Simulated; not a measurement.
## CsHgCl3: moving Cs off its site

CsHgCl3, Pm-3m, a = 5.440 Å (as given, not relaxed at this level: -2.6 GPa). The structure is a COD entry; whether it is the stable form wasn't checked. The program: PBEsol, PAW, 420 eV, Γ-centred 10×10×10 mesh on 5 atoms, Gaussian smearing 0.15 eV; no spin polarisation.

```
CELL_PARAMETERS angstrom
5.44000 0.00000 0.00000
0.00000 5.44000 0.00000
0.00000 0.00000 5.44000
ATOMIC_POSITIONS crystal
Cs 0.00000 0.00000 0.00000
Hg 0.50000 0.50000 0.50000
Cl 0.00000 0.50000 0.50000
Cl 0.50000 0.00000 0.50000
Cl 0.50000 0.50000 0.00000
```

Atom 1 (Cs) moves by x along the unit vector (0.707, -0.707, 0.000), with its periodic images; all else is held. y is the free energy of the cell over the start, F the force along the path summed over the moved atoms. Symmetry makes y even in x.

| x (Å) | y (meV) | F (eV/Å) |
| --- | --- | --- |
| -0.5000 | 49.54 | 0.27 |
| -0.2500 | 9.04 | 0.08 |
| 0.0000 | 0.00 | 0.00 |
| 0.1250 | 2.06 | -0.03 |
| 0.3125 | 15.07 | -0.11 |
| 0.3750 | ? | ? |
| 0.4375 | 34.62 | -0.21 |

Q: Fit y = c2 x² + c4 x⁴ to the energies of the other rows, give the force constant, and predict energy and force of the missing row.

A: Least squares on the rows shown. y = 126.09 x² + 287.78 x⁴. The force constant is 2 c2 = 0.252 eV/Å², for the cell as given, at -2.6 GPa (for all images moving together, not for a lone atom). The force −dy/dx at the missing row is -0.16 eV/Å (computed -0.15). At x = 0.3750 the fit asked for gives 23.42 meV. The run gave 23.39 meV, so the fit is 0.03 meV too high, within the rms miss on the fitted rows (0.03 meV).

Spin–orbit coupling is left out, which can shift energies with elements as heavy as these.

Symmetry holds off the tilts and polar distortions that many cubic perovskites undergo.

Timing: 7 of the runs behind this (PBEsol single point; inputs of 5 atoms) took 18 s to 2.1 min of wall time each (median 89 s), on one thread of Arm Neoverse V1. Launch command: `dft run input.yaml --threads 1 --pin off --max-ram 2560MiB --backend cpu --events-out ev --progress --plain --runs-dir out`. The hosts were shared, so the times are rough. The program was a development build.
